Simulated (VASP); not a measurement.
KIO3:

```
I K O
1.0
     3.16980    1.83008    2.64140
    -3.16980    1.83008    2.64140
     0.00000   -3.66017    2.64140
I K O
1 1 3
Direct
  0.50000 0.50000 0.50000
  0.00930 0.00930 0.00930
  0.10720 0.54420 0.54420
  0.54420 0.54420 0.10720
  0.54420 0.10720 0.54420
```

```yaml
Program: VASP 6.6.1
Task: single point
Functional: PBE
Potentials_or_basis: VASP PAW PBE potentials, release 64 (I, K_sv, O)
Cutoff: 520 eV
k_mesh: 6 × 6 × 6
Occupations: fermi-dirac, width 0.05 eV
Spin: no spin polarisation
```

On this cell: pressure 5.5 GPa; largest force 2.689 eV/Å; band gap on the k mesh 3.00 eV, direct.

The same run follows on a disturbed copy (atoms moved at random, drawn with an rms of 0.05 Å):

```xyz
5
Lattice="3.1698 1.8301 2.6414 -3.1698 1.8301 2.6414 0.0000 -3.6602 2.6414" Properties=species:S:1:pos:R:3 pbc="T T T"
I     0.0160    0.0176    3.9563
K     0.0159   -0.0200    0.0882
O    -1.4127   -0.8391    3.1465
O     0.0407    1.6042    3.1369
O     1.3860   -0.7490    3.1742
```

Q: What does the disturbed cell give?

A: The energy moves by +10.9 meV/atom; pressure 5.1 GPa; largest force 3.407 eV/Å; band gap on the k mesh 2.85 eV, direct.

Forces in eV/Å, atoms in the order of the input:
```
I   -2.137 -0.336  2.632
K   -0.008  0.033 -0.105
O    0.141  0.166 -0.168
O   -0.131  1.450 -0.917
O    2.136 -1.313 -1.442
```

Stress tensor (GPa, compression positive):
```
 5.02 -3.49 -2.95
-3.49  5.96 -0.46
-2.95 -0.46  4.42
```

Caveats: spin-orbit coupling is left out, which moves the levels of the heavy elements; forces of over 1 eV/Å show positions far from the minimum, so gaps and moduli don't describe the material at rest (some runs).

A k mesh can miss the band edges.

Cost: of two timed runs behind this (PBE single point; inputs of 5 atoms), the shorter took 54 s of wall time and the longer 3.7 min, on one MPI rank of Intel Xeon Platinum 8488C (Sapphire Rapids). Launch command: `mpirun -np 1 vasp_std > vasp.out`. The hosts were shared with other jobs, which can slow a run.
